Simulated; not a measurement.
**Cr on a Ga site in AlGaN₂**

Method: DFT PBE, scalar-relativistic, plane waves, PAW. (420 eV cutoff, 5×5×5 k-mesh, Gaussian smearing of 0.01 eV, collinear spin)

Host crystal, relaxed:

```cif
data_structure
_symmetry_space_group_name_H-M 'P 1'
_symmetry_Int_Tables_number 1
_cell_length_a 3.1683
_cell_length_b 3.1683
_cell_length_c 4.4631
_cell_angle_alpha 90.000
_cell_angle_beta 90.000
_cell_angle_gamma 90.000
_cell_volume 44.80
loop_
_atom_site_label
_atom_site_type_symbol
_atom_site_fract_x
_atom_site_fract_y
_atom_site_fract_z
_atom_site_occupancy
Al1 Al 0.50000 0.50000 0.50000 1
Ga1 Ga 0.00000 0.00000 0.00000 1
N1 N 0.50000 0.00000 0.73827 1
N2 N 0.00000 0.50000 0.26173 1
```

Supercell of 16 atoms, rows in host cell vectors: 1 1 -1; -1 1 1; 1 -1 1. Atoms relax at the host's cell, keeping the symmetry that the supercell leaves at the site. The cell is small, so energies carry finite-size errors of tenths of an eV. The host's Kohn–Sham gap is 2.65 eV. Atoms are taken from and returned to the elements' standard states. Charged cells are corrected for image charges with the computed static dielectric tensor (mean 9.6) and aligned with the host's potential at far atoms (alignment terms reach 0.17 eV; the program doubts the alignment in some charges, where it is up to 0.17 eV). No band-filling term is added, and the Fermi level counts from the host's valence band top.

Defect: Cr on a Ga site at (0.000, 0.000, 0.000) of the host cell.

Q: What is the formation energy of the neutral defect?

A: 1.43 eV.

Q: Does the neutral defect carry a moment, and how do its surroundings relax?

A: It changes the cell's moment by 3.00 μB. The nearest neighbours before are 4 N at 1.97 Å; after relaxation the atoms near the site are 4 N at 1.96 Å; the largest move is 0.03 Å.

Q: Charges +1, 0, -1 were computed. Which is stable where in the gap?

A: Among the charges computed the stable one is +1 at the valence band top, changing to 0 at 1.64 eV. In charge -1 the extra carrier would gain by moving to a band edge of the host, so it isn't bound in the gap. In charge -1 the cell has partly filled bands: a level of the defect may be part filled, the carrier may sit in the host's bands, or levels may cross between the k points, so transitions that involve it are doubtful. Levels between neighbouring charges: (+1/0) 1.64 eV, (0/-1) 3.03 eV.

Run times: 8 of the runs behind this took 1.9 to 48 s of wall time each (median 22 s), on 1 to 4 threads of Intel Xeon 6975P-C (Granite Rapids), where recorded. Of these: PBE single point, 4.4 s on 4 threads; PBE relaxation (3 runs), 39 to 48 s each on 4 threads. Launch command of the longest: `dft run input.yaml --threads 4 --pin off --max-ram 8192MiB --backend cpu --events-out ev --progress --plain --runs-dir out`. The times give a sense of scale, and aren't a controlled comparison. Some machines were shared, and the program was a development build.
